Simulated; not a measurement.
# MnBr2 under changes of volume

One of the cells (26.075 Å³/atom); the others are scaled copies at fixed shape and fractional positions:

```
Br Mn
1.0
     3.82000    0.00000    0.00000
    -1.91000    3.30822    0.00000
     0.00000    0.00000    6.19000
Br Mn
2 1
Direct
  0.66667 0.33333 0.75000
  0.33333 0.66667 0.25000
  0.00000 0.00000 0.00000
```

```yaml
Program: an electronic-structure code
Functional: PBEsol
Potentials_or_basis: all-electron LAPW, scalar-relativistic
Cutoff: 235 eV (chosen from the basis error)
Basis_error_allowed: 0.001 eV/atom
k_mesh: 8 × 8 × 5
Occupations: fermi-dirac, width 0.05 eV
Spin: collinear spin, ferromagnetic start
Starting_moments: "[0.0, 0.0, 4.0] μB"
```

| volume (Å³/atom) | energy over the lowest point (meV/atom) | pressure (GPa) | gap on the mesh (eV) | largest force (eV/Å) |
| --- | --- | --- | --- | --- |
| 24.511 | 3.10 | 1.5 | 1.11 | 0.049 |
| 25.032 | 0.00 | 0.4 | 1.20 | 0.175 |
| 25.554 | ? | ? | ? | ? |
| 26.075 | 3.45 | -1.4 | 1.36 | 0.399 |
| 26.597 | 9.31 | -2.2 | 1.44 | 0.499 |
| 27.118 | 17.54 | -2.9 | 1.51 | 0.591 |
| 27.640 | 27.88 | -3.5 | 1.57 | 0.676 |

Task: What does the run at 25.554 Å³/atom give?

Result: Energy over the lowest point 0.24 meV/atom; pressure -0.5 GPa; gap on the mesh 1.29 eV; largest force 0.292 eV/Å.

Worked out: A Birch-Murnaghan fit of order 3 (a polynomial in V^(-2/3)) to the other rows has its minimum at 25.25 Å³/atom with B0 = V·E''(V) = 47 GPa and B' = 4.6 at fixed shape and positions, which overstates the stiffness. It gives 0.24 meV/atom at 25.554 Å³/atom, against the run's 0.24, and -dE/dV = -0.5 GPa, against -0.5. A straight line through the other rows of the gap, of slope 3.86 eV per unit of ln V, gives 1.28 eV, against the run's 1.29.

Energies are extrapolated to zero smearing.

Caveats: an odd mesh through Γ misses points on the zone boundary, where band edges often lie; the cell's inner coordinates are idealised or old, which leaves forces on the atoms; this functional lacks dispersion, which binds the layers, so the pressure and a relaxed spacing across them are unreliable. Spin-orbit coupling on Br is left out.

Timing: 7 timed runs behind this (PBEsol single point; inputs of 3 atoms) needed 13 to 17 s of wall time each (median 14 s), on 4 threads of Arm Neoverse V2. Launch command: `dft run input.yaml --threads 4 --pin off --max-ram 12288MiB --backend cpu --events-out ev --progress --plain --runs-dir out`. The hosts were shared with other jobs. The program was a development build.
